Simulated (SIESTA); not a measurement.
Here is a SIESTA 5.4.2 calculation.

YSb.fdf

```
SystemName                      YSb
SystemLabel                     YSb
NumberOfSpecies                 2
NumberOfAtoms                   2
%block ChemicalSpeciesLabel
  1  51 Sb
  2  39 Y
%endblock ChemicalSpeciesLabel

LatticeConstant                 1.0 Ang
%block LatticeVectors
     0.0000000000     3.0950000000     3.0950000000
     3.0950000000     0.0000000000     3.0950000000
     3.0950000000     3.0950000000     0.0000000000
%endblock LatticeVectors
AtomicCoordinatesFormat         Ang
%block AtomicCoordinatesAndAtomicSpecies
    -0.0119776500    -0.0317361300    -0.0139336900  1
     3.1094072250     3.1253681400     3.1052227850  2
%endblock AtomicCoordinatesAndAtomicSpecies

%block kgrid.MonkhorstPack
    8   0   0  0.0
    0   8   0  0.0
    0   0   8  0.0
%endblock kgrid.MonkhorstPack
XC.Functional                   GGA
XC.Authors                      PBE
PAO.BasisSize                   DZP
PAO.EnergyShift                 0.003 Ry
Mesh.Cutoff                     800 Ry
OccupationFunction              FD
ElectronicTemperature           0.05 eV
MaxSCFIterations                120
SCF.MustConverge                false
SCF.Mixer.Method                Pulay
SCF.Mixer.Weight                0.25
SCF.Mixer.History               8
SCF.DM.Tolerance                5.0e-05
SCF.H.Tolerance                 1.0e-03 eV
WriteForces                     true
Charge.Mulliken                 end
%block PAO.Basis
  Sb 4
  n=5 0 2
    5.984 0.000
  n=5 1 2
    7.890 0.000
  n=4 2 2
    3.483 0.000
  n=5 2 1
    7.890
  Y 5
  n=4 0 2
    3.677 0.000
  n=5 0 2
    9.467 0.000
  n=4 1 2
    4.308 0.000
  n=5 1 1
    9.467
  n=4 2 2
    8.361 0.000
%endblock PAO.Basis
```

Potentials or basis: PseudoDojo 0.4 standard (PBE files), DZP (energy shift 0.003 Ry; two zetas on semicore shells).

Run with:

```sh
$ siesta < YSb.fdf > YSb.out 2>&1
```

(1) Predict the pressure.

(2) What does it give for the largest force?

(3) What does it give for the band gap on the k mesh?

## Answers

(1) 0.6 GPa.

(2) 0.371 eV/Å.

(3) none (metal or under the smearing width).

Caveat: the basis of atomic orbitals isn't converged, which shifts pressures, moduli and gaps.

Run time: a run of the PBE single point behind this (2 atoms in its input) took 75 s (wall time) on one thread of Arm Neoverse V1. The host was shared, so the time is rough.
